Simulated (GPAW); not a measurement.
The system is TiB2.

```
Ti B
1.0
     3.02920    0.00000    0.00000
    -1.51460    2.62336    0.00000
     0.00000    0.00000    3.22840
Ti B
1 2
Direct
  0.00000 0.00000 0.00000
  0.66667 0.33333 0.50000
  0.33333 0.66667 0.50000
```

```yaml
Program: GPAW 26.7.0
Task: relaxation of cell and atoms
Functional: PBEsol
Dispersion: D4
Potentials_or_basis: PAW data sets generated in the run's folder for this functional
Cutoff: 800 eV
Basis: pw
k_mesh: 7 × 7 × 6
Occupations: fermi-dirac, width 0.05 eV
Spin: no spin polarisation
```

At the start: pressure -8.9 GPa; volume 8.55 Å³/atom.

Task: How do energy, volume and symmetry change on relaxing?

Result: Over 6 steps the energy falls by 9.0 meV/atom and the volume is 8.25 Å³/atom (-3.5 %); space group P6/mmm (No. 191, to 0.05 Å).

Step by step:
| step | energy change (eV) | largest force (eV/Å) | pressure (GPa) | volume (Å³) |
| --- | --- | --- | --- | --- |
| 1 | 0.0000 | 0.0000 | -8.88 | 25.66 |
| 2 | -0.0087 | 0.0000 | -7.27 | 25.48 |
| 3 | -0.0254 | 0.0000 | 0.70 | 24.70 |
| 4 | -0.0259 | 0.0000 | 0.42 | 24.72 |
| 5 | -0.0271 | 0.0000 | -0.28 | 24.76 |
| 6 | -0.0271 | 0.0000 | -0.10 | 24.74 |

Final structure:
```cif
data_structure
_symmetry_space_group_name_H-M 'P 1'
_symmetry_Int_Tables_number 1
_cell_length_a 3.0078
_cell_length_b 3.0078
_cell_length_c 3.1582
_cell_angle_alpha 90.000
_cell_angle_beta 90.000
_cell_angle_gamma 120.000
_cell_volume 24.74
loop_
_atom_site_label
_atom_site_type_symbol
_atom_site_fract_x
_atom_site_fract_y
_atom_site_fract_z
_atom_site_occupancy
Ti1 Ti 0.00000 0.00000 0.00000 1
B1 B 0.66667 0.33333 0.50000 1
B2 B 0.33333 0.66667 0.50000 1
```

Caveat: the real-space grid changes only in steps as the cell moves; pairwise dispersion overbinds metals, which lowers pressure and volume.

Timing: the PBEsol+D4 cell relaxation behind this (3 atoms in its input) took 2.2 min (wall time) on one thread of Arm Neoverse V2. The host was shared with other jobs, which can slow a run.
